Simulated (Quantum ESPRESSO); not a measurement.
The system is EuP.

```
CELL_PARAMETERS angstrom
0.00000 2.95807 2.95807
2.95807 0.00000 2.95807
2.95807 2.95807 0.00000
ATOMIC_POSITIONS crystal
Eu 0.00000 0.00000 0.00000
P 0.50000 0.50000 0.50000
```

The cell comes from a database or a generator and needn't be the stable form of this composition.

```yaml
Program: Quantum ESPRESSO 7.5
Task: single point
Functional: PBE
Potentials_or_basis: SSSP 1.3 efficiency PBE
Cutoff: 748 eV
Density_cutoff: 5987 eV
k_mesh: 8 × 8 × 8
Occupations: fermi-dirac, width 0.05 eV
Spin: collinear spin, ferromagnetic start
Starting_moments: "[7.0, 0.0] μB"
```

On this cell: pressure -1.8 GPa; largest force zero by symmetry; net moment 6.20 μB per cell; site moments Eu +6.38; P -0.24 μB; band gap on the k mesh none (metal or under the smearing width).

The same run follows on a disturbed copy (atoms moved at random, drawn with an rms of 0.05 Å):

```
CELL_PARAMETERS angstrom
0.00000 2.95807 2.95807
2.95807 0.00000 2.95807
2.95807 2.95807 0.00000
ATOMIC_POSITIONS crystal
Eu 0.99899 0.00098 0.00464
P 0.50192 0.50289 0.50554
```

Question: What changes?

Answer: The energy (extrapolated to zero smearing) moves by +0.4 meV/atom; pressure -1.8 GPa; largest force 0.074 eV/Å; net moment 6.20 μB per cell; site moments Eu +6.38; P -0.24 μB; band gap on the k mesh none (metal or under the smearing width).

Forces in eV/Å, atoms in the order of the input:
```
Eu   0.031  0.042  0.053
P   -0.031 -0.042 -0.053
```

Caveats: spin-orbit coupling is left out, which moves the levels of the heavy elements; a cell with one magnetic atom can't hold antiferromagnetic order, which such compounds often take; without U or exact exchange the f levels are misplaced, which can close gaps and shift moments and volumes.

Cost: of two timed runs behind this (PBE single point; inputs of 2 atoms), the shorter took 2.4 min of wall time and the longer 11 min, on one thread of Arm Neoverse V2. Launch command of the longer: `OMP_NUM_THREADS=1 pw.x -in pw.in > pw.out`. The hosts were shared with other jobs.
